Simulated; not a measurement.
## Which way does NaCl + CsI ⇌ NaI + CsCl run?

Plane-wave DFT with scalar-relativistic PAW potentials, cutoff 420 eV, Γ-centred meshes chosen by cell and gap, Gaussian smearing with energies taken to zero width. Every cell was relaxed (cell and atoms) in a run of its own, within the symmetry of its start. Functional: PBE.

Total energies hold large constants for each element; a whole number of eV per atom of each element is taken off below, which cancels in a balanced reaction.

| compound | lowest structure computed | structures tried | V (Å³/atom) | gap on mesh (eV) | E (eV per formula unit, common shift removed) |
| --- | --- | --- | --- | --- | --- |
| NaCl | Fm-3m | 2 | 23.06 | 5.00 | -4.5550 |
| CsI | Fm-3m | 5 | 60.58 | 3.87 | -2.8170 |
| NaI | Fm-3m | 5 | 34.74 | 3.58 | -2.8849 |
| CsCl | Fm-3m | 3 | 44.27 | 4.84 | -4.2292 |

Question: Work out the reaction energy at 0 K.

Answer: ΔE = E(NaI) + E(CsCl) − E(NaCl) − E(CsI) = 0.258 eV, or 25 kJ per mole of reaction (64 meV/atom). The left side is lower: Na takes Cl and Cs takes I. The smaller cation ends with the smaller anion, the pairing that gives the greater sum of ionic lattice energies, which go as 1/(r₊ + r₋). All four are computed as solids; where they are solids at ordinary conditions entropy changes little. A lower structure that wasn't tried would shift the value, and mixed crystals may lie lower than either side. This functional puts CsI lowest in Fm-3m, which isn't its usual phase at room temperature. This functional puts CsCl lowest in Fm-3m, which isn't its usual phase at room temperature.

Spin-orbit coupling is left out, which matters for the bands of heavy elements.

Run times: 4 timed runs behind this (PBE cell relaxation; inputs of 2 atoms) took 2.4 to 4.8 s of wall time each, on 1 to 4 threads of various Arm Neoverse and Intel Xeon processors. Launch command of the longest: `dft run input.yaml --threads 1 --pin off --max-ram 2560MiB --backend cpu --events-out ev --progress --plain --runs-dir out`. The hosts were shared with other jobs. The program was a development build.
